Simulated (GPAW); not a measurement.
# SnS2 (Berndtite-2T) (P-3m1) in GPAW: notebook

Aim: see how the results for SnS2 (Berndtite-2T) move with the level of theory and the settings. Levels: PBE, optB88-vdW. Tasks: band structure.

All numbers are computed with GPAW 26.7.0; they aren't measurements. Logs are shortened: lines on timing, memory, paths and dates and some standing lists are left out, and cuts for length are marked. The log counts tension as positive stress, the text compression.

## 1. Starting point

The structure is trigonal, space group P-3m1 (No. 164). Conventional cell: a = 3.639 Å, b = 3.639 Å, c = 5.868 Å, α = 90.00°, β = 90.00°, γ = 120.00°. Sn (site symmetry -3m) is surrounded by 6 S at 2.56 Å. Around S (site symmetry 3m) lie 3 Sn at 2.56 Å.

## 2. Band structure, PBE

Contents of run.py:

```python
from ase.dft.bandgap import bandgap
from ase.io import read, write
from ase.units import GPa
from gpaw import GPAW, PW, setup_paths

setup_paths.insert(0, '.')

atoms = read('POSCAR')

calc = GPAW(mode=PW(600),
            xc='PBE',
            kpts={'size': (6, 6, 3), 'gamma': True},
            occupations={'name': 'fermi-dirac', 'width': 0.05},
            nbands=24,
            convergence={'density': 1e-05, 'energy': 1e-05},
            maxiter=150,
            txt='gpaw.txt')
atoms.calc = calc
energy = atoms.get_potential_energy()
forces = atoms.get_forces()
stress = atoms.get_stress()
calc.write('gs.gpw')
write('result.traj', atoms)
print(f'Energy: {energy:.6f} eV')
print('Forces (eV/A):')
print(forces.round(4))
print('Stress (GPa):', (stress / GPa).round(3))
print('Fermi level:', round(calc.get_fermi_level(), 4), 'eV')
print(f'Gap: {bandgap(calc)[0]:.4f} eV, direct: {bandgap(calc, direct=True)[0]:.4f} eV')

path = atoms.cell.bandpath('GMKGALHA,LM,KH', npoints=80, eps=1e-4)
bs_calc = calc.fixed_density(kpts=path, symmetry='off', nbands=38,
                             convergence={'bands': 'CBM+6.0', 'eigenstates': 1e-6}, txt='bands.txt')
bs = bs_calc.band_structure()
bs.write('bs.json')
print(f'Gap on the path: {bandgap(bs_calc)[0]:.4f} eV')
```

Contents of POSCAR:

```
SnS2
1.0
    3.6390000000      0.0000000000      0.0000000000
   -1.8195000000      3.1514664444      0.0000000000
    0.0000000000      0.0000000000      5.8680000000
Sn S
1 2
Direct
    0.0000000000      0.0000000000      0.0000000000
    0.6666666667      0.3333333333      0.7500000000
    0.3333333333      0.6666666667      0.2500000000
```

Potentials or basis: PAW data sets generated in the run's folder for this functional, pw.

Started as:

```sh
$ gpaw-setup -f PBE S Sn
$ OMP_NUM_THREADS=1 python run.py
```

gpaw.txt:

```text
__  _  _
 | _ |_)|_||  |
 |__||  | ||/\| - 26.7.0

Input parameters:
  mode=PW(ecut=600.0),
  convergence={'density': 1e-05, 'energy': 1e-05},
  kpts=MonkhorstPack(size=(6, 6, 3), gamma=True),
  maxiter=150,
  nbands=24,
  occupations=Occupations(name='fermi-dirac', width=0.05),
  xc=XC(name='PBE')

Diagonalizing LCAO Hamiltonian
Converting LCAO to pw mode

            S

         S

       Sn

Atoms  # Å, Bohr magnetons
|   | symbol |         x |        y |        z |    initial magnetic moments |
|---|--------|-----------|----------|----------|-----------------------------|
| 0 |     Sn |  0.000000 | 0.000000 | 0.000000 | ( 0.0000,  0.0000,  0.0000) |
| 1 |      S |  1.819500 | 1.050489 | 4.401000 | ( 0.0000,  0.0000,  0.0000) |
| 2 |      S | -0.000000 | 2.100978 | 1.467000 | ( 0.0000,  0.0000,  0.0000) |

Unit cell  # Å
| periodic |         x |        y |        z |  lengths |     angles |
|----------|-----------|----------|----------|----------|------------|
|      yes |  3.639000 | 0.000000 | 0.000000 | 3.639000 |  90.000000 |
|      yes | -1.819500 | 3.151466 | 0.000000 | 3.639000 |  90.000000 |
|      yes |  0.000000 | 0.000000 | 5.868000 | 5.868000 | 120.000000 |

Number of symmetries: 12
Symmetry operations  # r_c * U_cc + t_c -> r_c
|    | kind |            matrix            |
|----|------|------------------------------|
|  0 |  σ   |  1, 1, 0,  0,-1, 0,  0, 0, 1 |
|  1 |  S6  |  1, 1, 0, -1, 0, 0,  0, 0,-1 |
|  2 |  E   |  1, 0, 0,  0, 1, 0,  0, 0, 1 |
|  3 |  C2  |  1, 0, 0, -1,-1, 0,  0, 0,-1 |
|  4 |  C2  |  0, 1, 0,  1, 0, 0,  0, 0,-1 |
|  5 |  C3  |  0, 1, 0, -1,-1, 0,  0, 0, 1 |
|  6 |  S6  |  0,-1, 0,  1, 1, 0,  0, 0,-1 |
|  7 |  σ   |  0,-1, 0, -1, 0, 0,  0, 0, 1 |
|  8 |  σ   | -1, 0, 0,  1, 1, 0,  0, 0, 1 |
|  9 |  i   | -1, 0, 0,  0,-1, 0,  0, 0,-1 |
| 10 |  C3  | -1,-1, 0,  1, 0, 0,  0, 0, 1 |
| 11 |  C2  | -1,-1, 0,  0, 1, 0,  0, 0,-1 |

BZ-sampling:
  Number of BZ points: 108
  Number of IBZ points: 17

  Monkhorst-Pack size: [6, 6, 3]
  Monkhorst-Pack shift: [0.08333333333333333, 0.08333333333333333, 0.0]

K-points  # in reciprocal-cell coordinates
|     |                                coordinates |     weight |
|-----|--------------------------------------------|------------|
|   0 | (  0.00000000,   0.00000000,   0.00000000) | 0.00925926 |
|   1 | (  0.00000000,   0.00000000,   0.33333333) | 0.01851852 |
|   2 | (  0.16666667,   0.00000000,  -0.33333333) | 0.05555556 |
|   3 | (  0.16666667,   0.00000000,   0.00000000) | 0.05555556 |
|   4 | (  0.16666667,   0.00000000,   0.33333333) | 0.05555556 |
|   5 | (  0.33333333,  -0.16666667,   0.00000000) | 0.05555556 |
|   6 | (  0.33333333,  -0.16666667,   0.33333333) | 0.11111111 |
|   7 | (  0.33333333,   0.00000000,  -0.33333333) | 0.05555556 |
|   8 | (  0.33333333,   0.00000000,   0.00000000) | 0.05555556 |
|   9 | (  0.33333333,   0.00000000,   0.33333333) | 0.05555556 |
| ... |                                            |            |
|  16 | (  0.50000000,   0.50000000,   0.33333333) | 0.05555556 |

Plane wave coefficients: 2297
Cutoff: 600.0 eV

Spin-components: 1 (collinear spins)
Bands:           24
Projectors:      16
Spin-degeneracy: 2
Datatype:        complex128

Parallelization:
  kpt:    1
  domain: 1
  band:   1

Density:
  Valence electrons: 26.0
  Components: 1
  Grid points: [21 21 35]
  Charge: 0.0  # |e|

Potential:
  Grid points: [21 21 35]

species:
  Sn:
    name:    Tin
    Z:       50.0
    valence: 14
    core:    36
    charge:  0.0  # [|e|]
    compensation charges:
      type: gauss
      rc: 0.38  # [Å]
      lmax: 2
    cutoffs:
      filter: 2.23  # [Å]
      core: 2.35  # [Å]
    projectors
    | kind |    occ | energy [eV] | rcut [Å] |
    |------|--------|-------------|----------|
    |   5s |  2.000 |     -10.538 |    1.201 |
    |   5p |  2.000 |      -3.696 |    1.270 |
    |   4d | 10.000 |     -25.845 |    1.185 |
    |    s |        |      16.674 |    1.201 |
    |    p |        |      23.515 |    1.270 |
    |    d |        |       1.367 |    1.185 |

    Using partial waves for Sn as LCAO basis

  S:
    name:    Sulfur
    Z:       16.0
    valence: 6
    core:    10
    charge:  0.0  # [|e|]
    compensation charges:
      type: gauss
      rc: 0.24  # [Å]
      lmax: 2
    cutoffs:
      filter: 1.77  # [Å]
      core: 1.66  # [Å]
    projectors
    | kind |    occ | energy [eV] | rcut [Å] |
    |------|--------|-------------|----------|
    |   3s |  2.000 |     -17.254 |    0.974 |
    |   3p |  4.000 |      -7.008 |    0.979 |
    |    s |        |       9.957 |    0.974 |
    |    p |        |      20.203 |    0.979 |
    |    d |        |       0.000 |    0.900 |

    Using partial waves for S as LCAO basis

Reference energy: -189725.935114  # eV

eigensolver:
  PPCG
  Converge bands: occupied
  niter=2

density mixing:
  MSR1-Mixer
  Pratt-step length: 0.05
  Maximum mixing coefficient: 0.75
  Old densities: 10
  SVD Regularization: 0.005
  Good broyden scale: 1.0
  Trust region scale: 1.0
  Backstep threshold: 4.0
  History deletion threshold: 6.0
  Fourier metric: weight=20.0, sigma=0.015

occupation numbers:
  Fermi-Dirac:
    width: 0.0500  # eV

poisson solver:
  ecut: 4800.0  # eV

xc functional:
  name: PBE with 2 nearest neighbor stencil

convergence criteria:
- Maximum integral of absolute [dens]ity change: 1e-05 electrons / valence electron
- Maximum [total energy] change in last 3 cyles: 1e-05 eV / valence electron
- Maximum integral of absolute [eigenst]ate change: 4e-08 eV^2 / valence electron
maximum number of iterations: 150

SCF iterations
|iter     | |      energy | eigst |  dens |
|---------|-|-------------|-------|-------|
|iter:   1| |  -13.782405 | +0.14 |       |
|iter:   2| |  -13.690727 | -1.77 | -1.14 |
|iter:   3| |  -13.367519 | -1.61 | -1.18 |
|iter:   4| |  -13.334530 | -2.43 | -1.63 |
|iter:   5| |  -13.334351 | -3.93 | -2.02 |
|iter:   6| |  -13.334232 | -3.98 | -2.33 |
|iter:   7| |  -13.334241c| -5.68 | -3.37 |
|iter:   8| |  -13.334243c| -6.78 | -3.90 |
|iter:   9| |  -13.334243c| -7.86c| -4.52 |
|iter:  10| |  -13.334243c| -8.47c| -5.38c|

Converged in 10 steps
Energy contributions relative to reference atoms: (reference = -189725.935114)

Energy contributions:
  Kinetic:          24.244366
  Coulomb:         -21.891108
  Zero:              0.109575
  External:          0.000000
  Xc:              -15.797076
  Entropy:          -0.000000
  Spinorbit:         0.000000
  ----------------------------
  Free energy:     -13.334243
  Extrapolated:    -13.334243

dipole moment: (-6.042986, -10.466759, -19.489004)  # |e|*Ang

Fermi level: 5.501
Eigenvalues  # (at kpt = [0.000, 0.000, 0.000])
| band index |      eig [eV] | occ [0-2] |
|------------|---------------|-----------|
|          0 |       -16.176 |     2.000 |
|        ... |               |           |
|          5 |        -9.090 |     2.000 |
|          6 |        -7.006 |     2.000 |
|          7 |        -0.870 |     2.000 |
|          8 |         4.127 |     2.000 |
|          9 |         4.127 |     2.000 |
|         10 |         4.411 |     2.000 |
[... 8 lines left out ...]
|         19 |        14.254 |     0.000 |
|         20 |        15.478 |     0.000 |
|        ... |               |           |
|         23 |        16.432 |     0.000 |

Gap: 1.443 eV
Transition (v -> c):
  (s=0, k=0, n=12, [0.00, 0.00, 0.00]) -> (s=0, k=16, n=13, [0.50, 0.50, 0.33])
Direct/indirect transitions are different
Direct gap: 1.979 eV
Transition at: (s=0, k=0, n=12, [0.00, 0.00, 0.00])

Forces  # eV/Ang
|        x |       y |        z |
|----------|---------|----------|
| -0.00000 | 0.00000 |  0.00000 |  # Sn   0
| -0.00000 | 0.00000 | -0.19883 |  # S    1
|  0.00000 | 0.00000 |  0.19883 |  # S    2

Stress tensor  # eV/Ang^3
|         x |         y |         z |
|-----------|-----------|-----------|
| -0.025858 |  0.000000 |  0.000000 |
|  0.000000 | -0.025858 | -0.000000 |
|  0.000000 | -0.000000 | -0.023549 |

# Writing to gs.gpw (mode='')
```

Run time: 45 s. Hardware: 1 thread of AMD EPYC 9R14 (Zen 4), shared host; peak memory 0.34 GiB.

Results:

* Free energy: -13.3342 eV
* Pressure: 4.0 GPa
* Largest force: 0.199 eV/Å
* Band gap on the k mesh: 1.44 eV, indirect (least direct gap 1.98 eV)
* Band gap along the path: 1.43 eV, indirect (least direct gap 1.95 eV)

Forces on the atoms (eV/Å):
```
Sn   0.000  0.000  0.000
S    0.000  0.000 -0.199
S    0.000  0.000  0.199
```

Levels at the corners of the path, in eV from the valence-band top:
```
point  band 10  band 11  band 12  band 13  band 14  band 15  band 16  band 17
    Γ    -0.67    -0.39    -0.39    -0.01     1.97     3.63     5.42     5.42
    M    -2.78    -2.59    -1.06    -0.31     1.72     4.46     5.91     6.11
    K    -3.60    -3.26    -1.44    -1.44     2.04     6.97     6.97     7.74
    Γ    -0.67    -0.39    -0.39    -0.01     1.97     3.63     5.42     5.42
    A    -0.76    -0.76    -0.25    -0.25     3.13     3.71     5.16     5.16
    L    -2.43    -1.84    -0.76    -0.67     1.50     4.67     5.52     6.34
    H    -4.12    -3.64    -0.37    -0.37     3.08     5.35     5.35     7.08
    A    -0.76    -0.76    -0.25    -0.25     3.13     3.71     5.16     5.16
    L    -2.43    -1.84    -0.76    -0.67     1.50     4.67     5.52     6.34
    M    -2.78    -2.59    -1.06    -0.31     1.72     4.46     5.91     6.11
    K    -3.60    -3.26    -1.44    -1.44     2.04     6.97     6.97     7.74
    H    -4.12    -3.64    -0.37    -0.37     3.08     5.35     5.35     7.08
```

Caveat: spin-orbit coupling is left out, which moves the levels of the heavy elements; this functional lacks dispersion, which binds the layers, so the pressure and a relaxed spacing across them are unreliable.

## 3. Band structure, optB88-vdW, spin-orbit coupling, no magnetisation

Contents of run.py:

```python
import numpy as np
from ase.dft.bandgap import bandgap
from ase.io import read, write
from gpaw import GPAW, PW
from gpaw.spinorbit import soc_eigenstates

atoms = read('SnS2.cif')

calc = GPAW(mode=PW(600),
            xc={'name': 'optB88-vdW', 'backend': 'libvdwxc'},
            kpts={'size': (6, 6, 3), 'gamma': True},
            occupations={'name': 'fermi-dirac', 'width': 0.05},
            nbands=24,
            convergence={'density': 1e-05, 'energy': 1e-05},
            maxiter=150,
            legacy_gpaw=True,
            txt='gpaw.txt')
atoms.calc = calc
energy = atoms.get_potential_energy()
forces = atoms.get_forces()
calc.write('gs.gpw')
write('result.traj', atoms)
print(f'Energy: {energy:.6f} eV')
print('Forces (eV/A):')
print(forces.round(4))
print('Fermi level:', round(calc.get_fermi_level(), 4), 'eV')
print(f'Gap: {bandgap(calc)[0]:.4f} eV, direct: {bandgap(calc, direct=True)[0]:.4f} eV')

path = atoms.cell.bandpath('GMKGALHA,LM,KH', npoints=60, eps=1e-4)
bs_calc = calc.fixed_density(kpts=path, symmetry='off', nbands=38,
                             convergence={'bands': 'CBM+6.0', 'eigenstates': 1e-6}, txt='bands.txt')
bs = bs_calc.band_structure()
bs.write('bs.json')
print(f'Gap on the path: {bandgap(bs_calc)[0]:.4f} eV')

soc = soc_eigenstates(bs_calc, theta=54.7, phi=45)
np.savetxt('soc_bands.dat', soc.eigenvalues(), fmt='%.4f')
mesh = soc_eigenstates('gs.gpw', theta=54.7, phi=45)
np.savetxt('soc_mesh.dat', mesh.eigenvalues(), fmt='%.4f')
print('Fermi level with spin-orbit coupling:', round(mesh.fermi_level, 4), 'eV')
```

Contents of SnS2.cif:

```cif
data_SnS2
_cell_length_a 3.63900000
_cell_length_b 3.63900000
_cell_length_c 5.86800000
_cell_angle_alpha 90.00000000
_cell_angle_beta 90.00000000
_cell_angle_gamma 120.00000000
_space_group_name_H-M_alt 'P-3m1'
_space_group_name_Hall '-P 3 2"'
_space_group_IT_number 164
loop_
_space_group_symop_operation_xyz
'x,y,z'
'-x,-y,-z'
'-y,x-y,z'
'y,-x+y,-z'
'-x+y,-x,z'
'x-y,x,-z'
'y,x,-z'
'-y,-x,z'
'x-y,-y,-z'
'-x+y,y,z'
'-x,-x+y,-z'
'x,x-y,z'
loop_
_atom_site_label
_atom_site_type_symbol
_atom_site_symmetry_multiplicity
_atom_site_Wyckoff_symbol
_atom_site_fract_x
_atom_site_fract_y
_atom_site_fract_z
_atom_site_occupancy
Sn1 Sn 1 a 0.0000000000 0.0000000000 0.0000000000 1
S1 S 2 d 0.6666666667 0.3333333333 0.7500000000 1
```

Potentials or basis: GPAW PAW data sets (gpaw-data 1.2.1), pw.

Started as:

```sh
$ OMP_NUM_THREADS=1 python run.py
```

Run time: 38 s. Hardware: 1 thread of AMD EPYC 9R14 (Zen 4), shared host; peak memory 0.37 GiB.

Results (log left out):

| Property | Result |
| --- | --- |
| Free energy | -67.2224 eV |
| Largest force | 0.470 eV/Å |
| Band gap on the k mesh | 1.39 eV, indirect (least direct gap 1.89 eV) |
| Band gap along the path | 1.39 eV, indirect (least direct gap 1.89 eV) |

Forces on the atoms (eV/Å):
```
Sn   0.000  0.000  0.000
S    0.000  0.000 -0.470
S    0.000  0.000  0.470
```

Levels at the corners of the path, in eV from the valence-band top:
| point | band 23 | band 24 | band 25 | band 26 | band 27 | band 28 | band 29 | band 30 |
| --- | --- | --- | --- | --- | --- | --- | --- | --- |
| Γ | -0.37 | -0.37 | 0.00 | 0.00 | 1.89 | 1.89 | 3.65 | 3.65 |
| M | -1.07 | -1.07 | -0.32 | -0.32 | 1.69 | 1.69 | 4.46 | 4.46 |
| K | -1.45 | -1.45 | -1.45 | -1.45 | 1.97 | 1.97 | 6.82 | 6.82 |
| Γ | -0.37 | -0.37 | 0.00 | 0.00 | 1.89 | 1.89 | 3.65 | 3.65 |
| A | -0.27 | -0.27 | -0.23 | -0.23 | 3.06 | 3.06 | 3.72 | 3.72 |
| L | -0.78 | -0.78 | -0.67 | -0.67 | 1.46 | 1.46 | 4.66 | 4.66 |
| H | -0.38 | -0.38 | -0.36 | -0.36 | 3.02 | 3.02 | 5.22 | 5.22 |
| A | -0.27 | -0.27 | -0.23 | -0.23 | 3.06 | 3.06 | 3.72 | 3.72 |
| L | -0.78 | -0.78 | -0.67 | -0.67 | 1.46 | 1.46 | 4.66 | 4.66 |
| M | -1.07 | -1.07 | -0.32 | -0.32 | 1.69 | 1.69 | 4.46 | 4.46 |
| K | -1.45 | -1.45 | -1.45 | -1.45 | 1.97 | 1.97 | 6.82 | 6.82 |
| H | -0.38 | -0.38 | -0.36 | -0.36 | 3.02 | 3.02 | 5.22 | 5.22 |

Caveat: spin-orbit coupling was added after a scalar SCF, so levels and gaps hold it while energy, forces, pressure and moments don't; this program's spin-orbit splittings come out too wide for heavy elements; the PAW data sets were made with another functional, which shifts forces and pressure a little.
